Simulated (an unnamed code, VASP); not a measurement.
## One calculation of TiPt3, two programs

```xyz
4
Lattice="3.9482 0.0000 0.0000 0.0000 3.9482 0.0000 0.0000 0.0000 3.9482" Properties=species:S:1:pos:R:3 pbc="T T T"
Ti    0.0000    0.0000    0.0000
Pt    0.0000    1.9741    1.9741
Pt    1.9741    0.0000    1.9741
Pt    1.9741    1.9741    0.0000
```

Alike in both runs: functional PBE; k mesh 10 × 10 × 10; occupations gaussian, width 0.1 eV; no spin polarisation.

The unnamed code relaxed the structure, and its values are those at the end. VASP's run is a single point on that final structure, the one shown.

|  | VASP | unnamed code |
| --- | --- | --- |
| version | VASP 6.6.1 | unnamed code |
| potentials or method | VASP PAW PBE potentials, release 64 (Ti_sv, Pt) | scalar-relativistic, plane waves, PAW |
| plane-wave cutoff (eV) | 520 | 420 |
| valence electrons in the cell | 42 | 66 |

|  | VASP | unnamed code | unnamed code less VASP |
| --- | --- | --- | --- |
| gap on the k mesh at the Fermi level (eV) | none | none | - |
| pressure (GPa) | -0.3 | 0.0 | +0.25 |

A gap of «none» marks a metal or a gap that the smearing closes. The functional is the same, so the differences come from potentials, cutoffs and numerics. The two sets of potentials don't hold the same shells in valence.

The runs have no spin-orbit coupling, so splittings on Pt are missing.
